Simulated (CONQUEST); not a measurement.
# TiSeS (P3m1) in CONQUEST: reference runs

Reference runs on TiSeS: the cell as given and a disturbed copy.

Everything below comes from runs of CONQUEST 1.3. Logs are shortened: lines on timing, memory, paths and dates and some standing lists are left out, and cuts for length are marked.

### 1 The crystal as given

Symmetry: P3m1, No. 156, trigonal system. Conventional cell: a = 3.488 Å, b = 3.488 Å, c = 6.182 Å, α = 90.00°, β = 90.00°, γ = 120.00°. Around Se (site symmetry 3m) lie 3 Ti at 2.57 Å. Around Ti (site symmetry 3m) lie 3 S at 2.41 Å and 3 Se at 2.57 Å. Around S (site symmetry 3m) lie 3 Ti at 2.41 Å.

The cell comes from a database or a generator and needn't be the stable form of this composition.

### 2 Single point, PBE

Contents of Conquest_input:

```
IO.Title TiSeS
IO.Coordinates coords.dat
IO.FractionalAtomicCoords T
IO.Iprint 2
IO.Iprint_init 1
General.NumberOfSpecies 3
General.PseudopotentialType hamann
AtomMove.TypeOfRun static
AtomMove.FullStress T
Grid.GridCutoff 150
DM.SolutionMethod diagon
Diag.MPMesh T
Diag.GammaCentred T
Diag.MPMeshX 8
Diag.MPMeshY 5
Diag.MPMeshZ 5
Diag.kT 0.00183747
minE.SCTolerance 1e-6
SC.MaxIters 100
IO.AtomChargeOutput T
IO.DumpChargeDensity T
IO.DumpTotPot T
%block ChemicalSpeciesLabel
1 78.960 Se
2 47.880 Ti
3 32.070 S
%endblock
```

Contents of coords.dat:

```
    6.5918711315     0.0000000000     0.0000000000
    0.0000000000    11.4174557171     0.0000000000
    0.0000000000     0.0000000000    11.6820861190
6
  0.0000000000   0.3333333330   0.7567893200 1 T T T
  0.5000000000   0.8333333330   0.7567893200 1 T T T
  0.0000000000   0.6666666670   0.0140232000 2 T T T
  0.5000000000   0.1666666670   0.0140232000 2 T T T
  0.0000000000   0.0000000000   0.2291864900 3 T T T
  0.5000000000   0.5000000000   0.2291864900 3 T T T
```

Potentials or basis: PseudoDojo NC PBE, DZP, grid cutoff 150 Ha.

Launch:

```
> Conquest
```

Log:

```text
Simulation cell dimensions:     6.5919 a0 x    11.4175 a0 x    11.6821 a0

      Atomic coordinates (a0)
         Atom         X         Y         Z  Species
            1    0.0000    3.8058    8.8409        1
            2    3.2959    9.5145    8.8409        1
            3    0.0000    7.6116    0.1638        2
            4    3.2959    1.9029    0.1638        2
            5    0.0000    0.0000    2.6774        3
            6    3.2959    5.7087    2.6774        3

         Monkhorst-Pack mesh:   8 x   5 x   5 gamma-centred
        This calculation includes non-local pseudopotentials,
         with a maximum core radius of      8.22691935

    Job title: TiSeS
    Job to be run: static calculation

[... 5 lines left out ...]
      Using Fermi-Dirac smearing

    Integration grid size:     40 x   64 x   72

    Integration grid spacing:  0.165 a0 x 0.178 a0 x 0.162 a0

    Number of species:  3
    --------------------------------------------------------
    |   #  mass (au)  Charge (e)  SF Rad (a0)  NSF  Label  |
    --------------------------------------------------------
    |   1     78.960      16.000        6.601   18  Se     |
    |   2     47.880      12.000        8.563   19  Ti     |
    |   3     32.070       6.000        6.422   13  S      |
    --------------------------------------------------------
          SCF tolerance:                 0.00000100
          SCF iterations:               100

    The functional used will be GGA PBE96

           radial cut-off to be used is taken to be max PAO cut-off radius for this species:    6.366323

           greatest ang. mom. for making density from PAOs:  2

           radial cut-off to be used is taken to be max PAO cut-off radius for this species:    8.226919

           greatest ang. mom. for making density from PAOs:  2

           radial cut-off to be used is taken to be max PAO cut-off radius for this species:    6.083497

           greatest ang. mom. for making density from PAOs:  2
    Minimum blocs/proc is     2880. Maximum blocs/proc is     2880
    set_atom_dens: In set_atomic_density, electrons :      68.000000000000
 matrix_size & matrix_size_padH =          100         100

    Screened ion int: energy:    -292.578075987066 Ha

    new_SC_potl: Starting.  Tolerance:  0.10000E-05

    PulayMixSC: Starting Pulay mixing, A_up =  0.500 A_dn =  0.500
    PulayMixSC: Spin non-polarised calculation.
          Harris-Foulkes Energy            :      -383.509194789301830 Ha
          GroundState Energy (E-(1/2)TS)   :      -383.509233308963758 Ha
          Free Energy (E-TS)               :      -383.509271828625629 Ha
          DFT Total Energy                 :      -383.350530695097063 Ha
          Total number of electrons        :        67.999999999999133
    PulayMixSC: Pulay iteration     1 residual:              0.26198E-02
          Harris-Foulkes Energy            :      -383.609866072378793 Ha
          GroundState Energy (E-(1/2)TS)   :      -383.610640686053614 Ha
          Free Energy (E-TS)               :      -383.611415299728492 Ha
          DFT Total Energy                 :      -381.931969736658004 Ha
          Total number of electrons        :        68.000025560846211
    PulayMixSC: Pulay iteration     2 residual:              0.62057E-02
          Harris-Foulkes Energy            :      -383.498882201594881 Ha
          GroundState Energy (E-(1/2)TS)   :      -383.498911053736492 Ha
          Free Energy (E-TS)               :      -383.498939905878160 Ha
          DFT Total Energy                 :      -383.308699919973776 Ha
          Total number of electrons        :        68.000029452051066
    PulayMixSC: Pulay iteration     3 residual:              0.20069E-02
          Harris-Foulkes Energy            :      -383.473232879173509 Ha
          GroundState Energy (E-(1/2)TS)   :      -383.473425718797785 Ha
          Free Energy (E-TS)               :      -383.473618558422061 Ha
          DFT Total Energy                 :      -383.465731609698764 Ha
          Total number of electrons        :        68.000042670678909
    PulayMixSC: Pulay iteration     4 residual:              0.46400E-03
          Harris-Foulkes Energy            :      -383.472442411587792 Ha
          GroundState Energy (E-(1/2)TS)   :      -383.472645435241191 Ha
          Free Energy (E-TS)               :      -383.472848458894589 Ha
          DFT Total Energy                 :      -383.467187138178474 Ha
          Total number of electrons        :        68.000054094655127
    PulayMixSC: Pulay iteration     5 residual:              0.28133E-03
          Harris-Foulkes Energy            :      -383.471402274818786 Ha
          GroundState Energy (E-(1/2)TS)   :      -383.471600039092721 Ha
          Free Energy (E-TS)               :      -383.471797803366655 Ha
          DFT Total Energy                 :      -383.471210815812356 Ha
          Total number of electrons        :        68.000057121452031
    PulayMixSC: Pulay iteration     6 residual:              0.83780E-04
          Harris-Foulkes Energy            :      -383.471371676252375 Ha
          GroundState Energy (E-(1/2)TS)   :      -383.471569918594810 Ha
          Free Energy (E-TS)               :      -383.471768160937188 Ha
          DFT Total Energy                 :      -383.471278805455995 Ha
          Total number of electrons        :        68.000056033549427
    PulayMixSC: Pulay iteration     7 residual:              0.47302E-04
          Harris-Foulkes Energy            :      -383.471359090527869 Ha
          GroundState Energy (E-(1/2)TS)   :      -383.471557703510371 Ha
          Free Energy (E-TS)               :      -383.471756316492872 Ha
          DFT Total Energy                 :      -383.471358188296506 Ha
          Total number of electrons        :        68.000055005173110
    PulayMixSC: Pulay iteration     8 residual:              0.55968E-05
          Harris-Foulkes Energy            :      -383.471358545861278 Ha
          GroundState Energy (E-(1/2)TS)   :      -383.471557111475533 Ha
          Free Energy (E-TS)               :      -383.471755677089789 Ha
          DFT Total Energy                 :      -383.471358529724284 Ha
          Total number of electrons        :        68.000055076782687
    PulayMixSC: Pulay iteration     9 residual:              0.20044E-05
          Harris-Foulkes Energy            :      -383.471358750265381 Ha
          GroundState Energy (E-(1/2)TS)   :      -383.471557331998838 Ha
          Free Energy (E-TS)               :      -383.471755913732295 Ha
          DFT Total Energy                 :      -383.471358748238117 Ha
          Total number of electrons        :        68.000053137888301
    PulayMixSC: Pulay iteration    10 residual:              0.27932E-06
    PulayMixSC: Reached SCF tolerance of  0.27932E-06 after     10 iterations
      | Number of electrons      =        68.000053
      |* band energy as 2Tr[K.H] =       -79.005530060439042 Ha
      |  screened ion-ion energy =      -292.578075987066086 Ha
      |  Ha correction           =         0.774875467264298 Ha
      |  XC correction           =       -12.662633241593424 Ha
      | GS Energy as E-(1/2)TS   =      -383.471557331998838 Ha
      | Free Energy as E-TS      =      -383.471755913732295 Ha
      |* Harris-Foulkes energy   =      -383.471358750265381 Ha
      |* DFT total energy        =      -383.471358748238117 Ha
      |  estimated accuracy      =        -0.000000002027264 Ha

    force: Forces on atoms (Ha/a0)
    force:  Atom   X              Y              Z
    force:     1  -0.0000000000   0.0005037814  -0.0097268926
    force:     2  -0.0000000000   0.0005037814  -0.0097268926
    force:     3  -0.0000000000   0.0001638497   0.0043633798
    force:     4  -0.0000000000   0.0001638497   0.0043633798
    force:     5  -0.0000000000  -0.0001619208   0.0054657559
    force:     6  -0.0000000000  -0.0001619208   0.0054657559

    force: Maximum force :        0.00972689(Ha/a0) on atom         1 in z direction
    force: Force Residual:        0.00692418 Ha/a0
    force: Total stress:         -0.87972932     0.00000000     0.00000000 GPa
                             0.00000000    -0.67902885     0.03193553
                             0.00000000     0.03193553    -2.90839283
    force: Average pressure:      1.48905033 GPa

    force: Finished force
    get_E_and_F: Change in energy during last step of electronic optimisation: -0.20440E-06

    BIBLIOGRAPHY: Please consider citing the following references in the conquest.bib file

    CONQUEST:         Bowler2002pt, Miyazaki2004, Nakata2020
    Basis:            Bowler2019
    DM:               Bowler:2006xr
    Pseudopotentials: Hamann2013, Bowler2019
    XC functional:    Perdew1996
```

Wall time 2.1 min (1 thread of Intel Xeon Platinum 8488C (Sapphire Rapids), shared host); peak memory 1.4 GiB.

Results:

| Item | Value |
| --- | --- |
| Free energy | -10434.7981 eV |
| Pressure | 1.5 GPa |
| Largest force | 0.501 eV/Å |
| Band gap on the k mesh | none (metal or under the smearing width) |
| Mulliken charges | Se -0.19; Ti +0.59; S -0.41 e |

Forces in eV/Å, atoms in the order of the input:
```
Se   0.000  0.026 -0.500
Se   0.000  0.026 -0.500
Ti   0.000  0.008  0.224
Ti   0.000  0.008  0.224
S    0.000 -0.008  0.281
S    0.000 -0.008  0.281
```

Levels at points of the mesh, in eV from the Fermi level:
```
           k point  band 30  band 31  band 32  band 33  band 34  band 35  band 36  band 37  band 38  band 39
(0.00, 0.00, 0.00)    -2.38    -1.36    -0.48     0.11     0.28     0.29     0.34     0.35     0.89     1.28
(0.50, 0.00, 0.00)    -3.14    -2.57    -2.57    -1.86    -1.86     0.84     0.84     1.43     1.43     1.55
```

Caveat: Mulliken charges move with the basis; the box holds several primitive cells, so bands are folded and the points are those of the box's own zone; this functional lacks dispersion, which binds the layers, so the pressure and a relaxed spacing across them are unreliable; the basis of atomic orbitals isn't converged, which shifts pressures, moduli and gaps.

### 3 Single point, PBE (atoms moved at random, drawn with an rms of 0.05 Å)

Conquest_input, as its differences from that of step 2:

```diff
@@ -20,4 +20,2 @@
 IO.AtomChargeOutput T
-IO.DumpChargeDensity T
-IO.DumpTotPot T
 %block ChemicalSpeciesLabel
```

Contents of coords.dat:

```
    6.5918711315     0.0000000000     0.0000000000
    0.0000000000    11.4174557171     0.0000000000
    0.0000000000     0.0000000000    11.6820861190
6
  0.4881290000   0.8335650000   0.7560380000 1 T T T
  0.9881290000   0.3335650000   0.7560380000 1 T T T
  0.4942960000   0.1625740000   0.0065420000 2 T T T
  0.9942960000   0.6625740000   0.0065420000 2 T T T
  0.0174270000   0.0069130000   0.2289030000 3 T T T
  0.5174270000   0.5069130000   0.2289030000 3 T T T
```

Potentials or basis: PseudoDojo NC PBE, DZP, grid cutoff 150 Ha.

Launch:

```
> Conquest
```

Log:

```text
Simulation cell dimensions:     6.5919 a0 x    11.4175 a0 x    11.6821 a0

      Atomic coordinates (a0)
         Atom         X         Y         Z  Species
            1    3.2177    9.5172    8.8321        1
            2    6.5136    3.8085    8.8321        1
            3    3.2583    1.8562    0.0764        2
            4    6.5543    7.5649    0.0764        2
            5    0.1149    0.0789    2.6741        3
            6    3.4108    5.7877    2.6741        3

         Monkhorst-Pack mesh:   8 x   5 x   5 gamma-centred
        This calculation includes non-local pseudopotentials,
         with a maximum core radius of      8.22691935

    Job title: TiSeS
    Job to be run: static calculation

    Ground state search:
      Support functions represented with PAO basis
      1:1 PAO to SF mapping
      Non-spin-polarised electrons
      Solving for the K matrix using diagonalisation
      Using Fermi-Dirac smearing

    Integration grid size:     40 x   64 x   72

    Integration grid spacing:  0.165 a0 x 0.178 a0 x 0.162 a0

    Number of species:  3
    --------------------------------------------------------
    |   #  mass (au)  Charge (e)  SF Rad (a0)  NSF  Label  |
    --------------------------------------------------------
    |   1     78.960      16.000        6.601   18  Se     |
    |   2     47.880      12.000        8.563   19  Ti     |
    |   3     32.070       6.000        6.422   13  S      |
    --------------------------------------------------------
          SCF tolerance:                 0.00000100
          SCF iterations:               100

    The functional used will be GGA PBE96

           radial cut-off to be used is taken to be max PAO cut-off radius for this species:    6.366323

           greatest ang. mom. for making density from PAOs:  2

           radial cut-off to be used is taken to be max PAO cut-off radius for this species:    8.226919

           greatest ang. mom. for making density from PAOs:  2

           radial cut-off to be used is taken to be max PAO cut-off radius for this species:    6.083497

           greatest ang. mom. for making density from PAOs:  2
    Minimum blocs/proc is     2880. Maximum blocs/proc is     2880
    set_atom_dens: In set_atomic_density, electrons :      68.000000000000
 matrix_size & matrix_size_padH =          100         100

    Screened ion int: energy:    -292.536224383201 Ha

    new_SC_potl: Starting.  Tolerance:  0.10000E-05

    PulayMixSC: Starting Pulay mixing, A_up =  0.500 A_dn =  0.500
    PulayMixSC: Spin non-polarised calculation.
          Harris-Foulkes Energy            :      -383.506762560499169 Ha
          GroundState Energy (E-(1/2)TS)   :      -383.506778861078089 Ha
          Free Energy (E-TS)               :      -383.506795161656953 Ha
          DFT Total Energy                 :      -383.344720930213271 Ha
          Total number of electrons        :        68.000000000001293
    PulayMixSC: Pulay iteration     1 residual:              0.26308E-02
          Harris-Foulkes Energy            :      -383.611219679474402 Ha
          GroundState Energy (E-(1/2)TS)   :      -383.612113922588094 Ha
          Free Energy (E-TS)               :      -383.613008165701842 Ha
          DFT Total Energy                 :      -381.844970179592679 Ha
          Total number of electrons        :        68.000026115345307
    PulayMixSC: Pulay iteration     2 residual:              0.63653E-02
          Harris-Foulkes Energy            :      -383.495550987058607 Ha
          GroundState Energy (E-(1/2)TS)   :      -383.495570038115034 Ha
          Free Energy (E-TS)               :      -383.495589089171460 Ha
          DFT Total Energy                 :      -383.309203198450291 Ha
          Total number of electrons        :        68.000029272397484
    PulayMixSC: Pulay iteration     3 residual:              0.20031E-02
          Harris-Foulkes Energy            :      -383.469814670950768 Ha
          GroundState Energy (E-(1/2)TS)   :      -383.470016344675514 Ha
          Free Energy (E-TS)               :      -383.470218018400260 Ha
          DFT Total Energy                 :      -383.462455420270146 Ha
[... 20 lines left out ...]
          Harris-Foulkes Energy            :      -383.467922040589428 Ha
          GroundState Energy (E-(1/2)TS)   :      -383.468125308547997 Ha
          Free Energy (E-TS)               :      -383.468328576506622 Ha
          DFT Total Energy                 :      -383.467920401314302 Ha
          Total number of electrons        :        68.000051167970838
    PulayMixSC: Pulay iteration     8 residual:              0.70189E-05
          Harris-Foulkes Energy            :      -383.467921335979952 Ha
          GroundState Energy (E-(1/2)TS)   :      -383.468124583610347 Ha
          Free Energy (E-TS)               :      -383.468327831240742 Ha
          DFT Total Energy                 :      -383.467921291033406 Ha
          Total number of electrons        :        68.000051771443879
    PulayMixSC: Pulay iteration     9 residual:              0.23650E-05
          Harris-Foulkes Energy            :      -383.467921297358714 Ha
          GroundState Energy (E-(1/2)TS)   :      -383.468124541133875 Ha
          Free Energy (E-TS)               :      -383.468327784909093 Ha
          DFT Total Energy                 :      -383.467921296366285 Ha
          Total number of electrons        :        68.000050374886357
    PulayMixSC: Pulay iteration    10 residual:              0.27102E-06
    PulayMixSC: Reached SCF tolerance of  0.27102E-06 after     10 iterations
      | Number of electrons      =        68.000050
      |* band energy as 2Tr[K.H] =       -79.043042292329233 Ha
      |  screened ion-ion energy =      -292.536224383201386 Ha
      |  Ha correction           =         0.772782282790318 Ha
      |  XC correction           =       -12.661441766970817 Ha
      | GS Energy as E-(1/2)TS   =      -383.468124541133875 Ha
      | Free Energy as E-TS      =      -383.468327784909093 Ha
      |* Harris-Foulkes energy   =      -383.467921297358714 Ha
      |* DFT total energy        =      -383.467921296366285 Ha
      |  estimated accuracy      =        -0.000000000992429 Ha

    force: Forces on atoms (Ha/a0)
    force:  Atom   X              Y              Z
    force:     1   0.0050950928   0.0014639857  -0.0151875064
    force:     2   0.0050950928   0.0014639857  -0.0151875064
    force:     3   0.0030502665   0.0032214705   0.0133975373
    force:     4   0.0030502665   0.0032214705   0.0133975374
    force:     5  -0.0080645701  -0.0043462765   0.0018410806
    force:     6  -0.0080645701  -0.0043462764   0.0018410806

    force: Maximum force :        0.01518751(Ha/a0) on atom         2 in z direction
    force: Force Residual:        0.01348155 Ha/a0
    force: Total stress:         -1.26855257    -0.50539573     2.24444945 GPa
                            -0.50539573    -0.70092998     0.90188190
                             2.24444945     0.90188190    -3.26733802
    force: Average pressure:      1.74560686 GPa

    force: Finished force
    get_E_and_F: Change in energy during last step of electronic optimisation:  0.38621E-07

    BIBLIOGRAPHY: Please consider citing the following references in the conquest.bib file

    CONQUEST:         Bowler2002pt, Miyazaki2004, Nakata2020
    Basis:            Bowler2019
    DM:               Bowler:2006xr
    Pseudopotentials: Hamann2013, Bowler2019
    XC functional:    Perdew1996
```

Run time: 2.1 min. Hardware: 1 thread of Intel Xeon Platinum 8488C (Sapphire Rapids), shared host; peak memory 1.4 GiB.

What came out:

| Item | Value |
| --- | --- |
| Free energy | -10434.7048 eV |
| Pressure | 1.7 GPa |
| Largest force | 0.827 eV/Å |
| Band gap on the k mesh | none (metal or under the smearing width) |
| Mulliken charges | Se -0.21; Ti +0.59; S -0.38 e |

Forces on the atoms (eV/Å):
```
Se   0.262  0.075 -0.781
Se   0.262  0.075 -0.781
Ti   0.157  0.166  0.689
Ti   0.157  0.166  0.689
S   -0.415 -0.223  0.095
S   -0.415 -0.223  0.095
```

Stress tensor (GPa, compression positive):
```
 1.27  0.51 -2.24
 0.51  0.70 -0.90
-2.24 -0.90  3.27
```

Levels at points of the mesh, in eV from the Fermi level:
| k point | band 30 | band 31 | band 32 | band 33 | band 34 | band 35 | band 36 | band 37 | band 38 | band 39 |
| --- | --- | --- | --- | --- | --- | --- | --- | --- | --- | --- |
| (0.00, 0.00, 0.00) | -2.31 | -1.36 | -0.38 | 0.10 | 0.15 | 0.16 | 0.49 | 0.55 | 0.84 | 1.32 |
| (0.50, 0.00, 0.00) | -3.06 | -2.60 | -2.60 | -1.84 | -1.84 | 0.86 | 0.86 | 1.46 | 1.46 | 1.60 |

Caveat: Mulliken charges move with the basis; the box holds several primitive cells, so bands are folded and the points are those of the box's own zone; the basis of atomic orbitals isn't converged, which shifts pressures, moduli and gaps.
